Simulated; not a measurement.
The system is BiTeBr.

```xyz
3
Lattice="4.3096 0.0000 0.0000 -2.1548 3.7322 0.0000 0.0000 0.0000 6.8078" Properties=species:S:1:pos:R:3 pbc="T T T"
Bi    0.0000    0.0000    0.0419
Te    0.0000    2.4882    1.7764
Br    2.1548    1.2441    4.9896
```

The cell is a database's computed one.

Base run:

```yaml
Program: an electronic-structure code
Functional: PBEsol
Potentials_or_basis: built-in PAW
Cutoff: 420 eV
Density_cutoff: 1680 eV
k_mesh: 7 × 7 × 4
Occupations: fermi-dirac, width 0.05 eV
Spin: no spin polarisation
```

Its results: band gap on the k mesh 1.22 eV, direct; pressure -1.1 GPa; largest force 0.112 eV/Å.

**Question.** The run is repeated on the same cell with these changes: functional from PBEsol to LDA. What comes out?

**Answer.** Band gap on the k mesh 1.15 eV, direct; pressure -2.3 GPa; largest force 0.181 eV/Å.

LDA binds more tightly than PBEsol, so the same cell stands under less pressure.

Caveats: spin-orbit coupling is left out, which as a rule narrows the gap of such compounds by several tenths of an eV; the PAW data sets come from PBE, with cores solved anew for the run's functional, which leaves a small shift of forces and pressure; this functional lacks dispersion, which binds the layers, so the pressure and a relaxed spacing across them are unreliable (some runs).

A k mesh can miss the band edges.

Not every run made on this cell is shown here.

Wall times with 3 atoms in the input: PBEsol band structure, 15 s on 2 threads of Arm Neoverse V1; LDA band structure, 22 s on one thread of Intel Xeon at 2.3 GHz. Launch command of the longer: `dft run input.yaml --threads 1 --pin off --max-ram 3584MiB --backend cpu --events-out ev --progress --plain --runs-dir out`. Each time covers all that its run computed. The hosts were shared with other jobs. The program was a development build.
